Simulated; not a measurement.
Cr:

```
Cr
1.0
     2.71400    0.00000    0.00000
    -1.35700    2.35039    0.00000
     0.00000    0.00000    4.41000
Cr
2
Direct
  0.66667 0.33333 0.75000
  0.33333 0.66667 0.25000
```

This isn't the form of Cr at room conditions, which is bcc.

Below is the output of the program for this cell. Logs are shortened: lines on timing, memory, paths and dates and some standing lists are left out, and cuts for length are marked.

```text
Warning: RAYON_NUM_THREADS=2 ignored (pool sized by the plan → 2); use --threads N
LAPW: plane waves up to 8.171 Å⁻¹, error target 1.0e-3 eV per atom; small_component_spin mean_spin; Cr in spheres of 1.353 Å, 14 of its electrons in bands, Dirac shells [] (how accurate: hamiltonian.pseudopotentials.lapw.basis_error, Limitations)
Engine: dft, x86_64-unknown-linux-gnu
Pseudopotentials: kind: all_electron
Pseudopotential: Cr, LAPW, valence charge 14, lapw/all_electron/scalar/gaussian/Cr, Koelling and Harmon's equation, gaussian nucleus
Functional definition: SPW92
  exchange = slater_x
  correlation = pw_c
Crystal: 2 atoms, lattice volume = 28.131 Å³
Basis set: ecut = 254.40182186617815 eV, 263 PW (Γ), exchange–correlation at level 2
Bands: 21, of which v1, the nominal top of the filled ones, is band 14 counted from 1 (13 counted from 0)
Symmetry: 24 space group operations
Space group: P63/mmc (ITA 194), of the structure as read, at distance tolerance 3.0e-5 Å
Magnetic group: BNS 194.263 (UNI 1493), of the structure as read, at distance tolerance 3.0e-5 Å
k-points: 64 of 726
Non-local potential: Cr, projectors of the file, none
Initial density: superposition of atomic densities (chi_scale 0.1, normalization cell)
Starting moments: Σ|m| = 6 μB on 2 of 2 sites
Initial wavefunctions: plane waves of lowest kinetic energy (no species holds an atomic orbital)
Functional: x = slater, c = lda
iter 1 solved again at ethr=1.11e-3 eV; its pass at ethr=1.00e-1 eV (dr2=3.12e-1 eV) is discarded
SCF iter   1: F=—  HF=-57080.081277 eV  |F-HF|=—  |Δ(HF+E_count)|=         —  Δρ=8.64e-2 (↑8.64e-2 ↓6.99e-2)  dr2=3.14e-1  dr2_m=1.46e0  M=2.105 μB ∫|m|=2.105 μB  β_m=0.30  ethr=1.11e-3  ⟨swp⟩=2.5  Hψ=17961  notcnv=0
Mixer restart at iter 1: flushing history
preconditioner: auto → none  [metal: Δε(μ)=0.006 eV  Ē_g=5.367 eV  σ=0.050 eV  W_gap=0.03  n_scr=8 (ndim 8)  ℏωp=24.3 eV  f_vac=0.000  D(μ)=3.58/eV (n_scr^D=42)  sad-step TF]
SCF iter   2: F=—  HF=-57079.920968 eV  |F-HF|=—  |Δ(HF+E_count)|=   1.60e-1  Δρ=4.89e-2 (↑4.89e-2 ↓4.30e-2)  dr2=6.04e-2  dr2_m=5.24e-1  M=2.465 μB ∫|m|=2.465 μB  β_m=0.44  ethr=1.11e-3  ⟨swp⟩=3.0  Hψ=8896  notcnv=0
[... 9 lines left out ...]
SCF iter  10: F=-57080.641141 eV  HF=-57080.641141 eV  |F-HF|=1.24e-10  |Δ(HF+E_count)|=   1.46e-9  Δρ=1.27e-7 (↑1.27e-7 ↓1.24e-7)  dr2=8.74e-12  dr2_m=1.63e-12  M=1.102 μB ∫|m|=1.102 μB  ethr=1.00e-12  ⟨swp⟩=3.0  Hψ=8098  notcnv=0
SCF 1 converged in 10 iterations: F = -57080.641141 eV  dr2 = 8.74e-12
NSCF: frozen V_eff on 57 k-points
SCF converged after 10 iterations
Magnetization: 1.1016 μB (14.5508 up, 13.4492 down)
Absolute magnetization: 1.1017 μB (∫|ρ↑−ρ↓|)
Spin contamination: 0.0014 ħ² per cell (⟨S²⟩ above its minimum at these occupations)
Per-site moments (μB) at R_I (Å): [(0.5288131872358353, 1.3525245021155268), (0.5288131872358353, 1.3525245021155268)]
Free energy (F): -57080.641141 eV
Harris-Foulkes:  -57080.641141 eV  (|F-HF|=1.24e-10)
Internal energy: -57080.599762 eV  (E = F + TS)
E sigma→0 (E₀):  -57080.620451 eV
Entropy (-TS):   -0.041379 eV (-20.689 meV/atom)
Fermi energy:    15.304485 eV
--- Per-component energies (eV) ---
  E_band       = -384.002844
  E_kinetic    = 57697.101424
  E_xc         = -2539.662032
  E_electrostatic = -112238.039154  (all electrons and nuclei)
  E_smearing   = -0.041379  (= −TS)
  E_closure    = 0.000000  (closes the sum)
  E_atoms      = -57061.099246  (free atoms, spherical and without spin; not in F)
  Σ components = -57080.641141   (vs F -57080.641141, Δ=0.00e0)
  Basis errors (estimates in eV, not in F): energy 1.7e-4 per atom: plane waves 1.5e-4 (7.3e-5 summed), levels above the bands 8.1e-73, relativity 2.4e-9, radial functions 2.9e-5, core shells 5.9e-9; eigenvalues (radial functions only) 7.0e-7; not estimated: angular momenta, meshes, grids; target (lapw.basis_error) 1.0e-3; muffin-tin radii Cr 1.353 Å
--- Forces (eV/Å), atoms counted from 1 ---
  atom   1  Cr     0.00000000     0.00000000     0.00000000
  atom   2  Cr     0.00000000    -0.00000000     0.00000000
  max |Σ_I F_I| component: 9.25e-18 eV/Å
--- Stress (GPa, compression-positive) ---
      -40.442279       0.000000       0.000000
        0.000000     -40.442279       0.000000
        0.000000       0.000000     -33.947660
  P = ⅓ Tr σ = -38.2774 GPa (-382.774 kbar)
--- Band table (eV; the first three rows and the last of 128) ---
  k-point 0 ↑: bands = ["-55.7692", "-55.6763", "-27.6100", "-27.2300", "-27.2300", "-27.1613", "-27.1613", "-27.1054", "8.2708", "11.8387", "14.7983", "14.7983", "14.8151", "15.1711", "15.1711", "15.6268", "15.6268", "15.8374", "16.8829", "16.8829", "22.7230"]
  k-point 1 ↑: bands = ["-55.7630", "-55.6826", "-27.5770", "-27.2255", "-27.2255", "-27.1659", "-27.1659", "-27.1400", "8.5153", "11.7325", "14.7246", "14.7339", "14.7339", "15.0867", "15.0867", "15.2556", "15.8066", "15.8066", "16.8677", "16.8677", "23.8084"]
  k-point 2 ↑: bands = ["-55.7461", "-55.6996", "-27.4862", "-27.2339", "-27.2129", "-27.2129", "-27.1785", "-27.1785", "9.2129", "11.2208", "14.4771", "14.5030", "14.6790", "14.6790", "14.9021", "14.9021", "16.1741", "16.1741", "16.7710", "16.7710", "26.2497"]
  k-point 63 ↓: bands = ["-55.1602", "-55.1602", "-27.0707", "-27.0707", "-26.9467", "-26.9467", "-26.7373", "-26.7373", "13.3290", "13.3290", "13.9789", "13.9789", "14.5350", "14.5350", "16.0586", "16.0586", "17.4285", "17.4285", "21.4936", "21.4936", "23.8449"]
```

Q: What input gives this log?

A: Band structure with LDA, collinear spin, ferromagnetic start. The files as run (others can give the same):

input.yaml
```yaml
crystal:
  lattice:
    - [2.714, 0.0, 0.0]
    - [-1.357, 2.3503929459, 0.0]
    - [0.0, 0.0, 4.41]
  atoms:
    - { symbol: Cr, position: [0.6666666667, 0.3333333333, 0.75], spin: 3.0 }
    - { symbol: Cr, position: [0.3333333333, 0.6666666667, 0.25], spin: 3.0 }
kpoints:
  mp_grid: { grid: [11, 11, 6] }
  band_path:
    path:
      - [0.0, 0.0, 0.0]
      - [0.5, 0.0, 0.0]
      - [0.3333333333, 0.3333333333, 0.0]
      - [0.0, 0.0, 0.0]
      - [0.0, 0.0, 0.5]
      - [0.5, 0.0, 0.5]
      - [0.3333333333, 0.3333333333, 0.5]
      - [0.0, 0.0, 0.5]
    npoints: 8
scf:
  occupations: { method: fermi_dirac, width: 0.05 }
hamiltonian:
  xc: lda
  pseudopotentials: { kind: all_electron, lapw: { basis_error: 0.001 } }
magnetization:
  spin_polarized: true
output:
  forces: true
  stress: true
  eigenvalues: true
```

Potentials or basis: all-electron LAPW, scalar-relativistic.
Run with:
```console
$ dft run input.yaml --threads 2 --pin off --max-ram 6144MiB --backend cpu --events-out ev --progress --plain --runs-dir out
```

Caveat: the pressure on the cell as given is tens of GPa.

Cost: the LDA band structure behind this (2 atoms in its input) took 14 s (wall time) on 2 threads of AMD EPYC 7R43 (Zen 3), with a peak memory of 0.51 GiB. The host was shared, and the program was a development build.
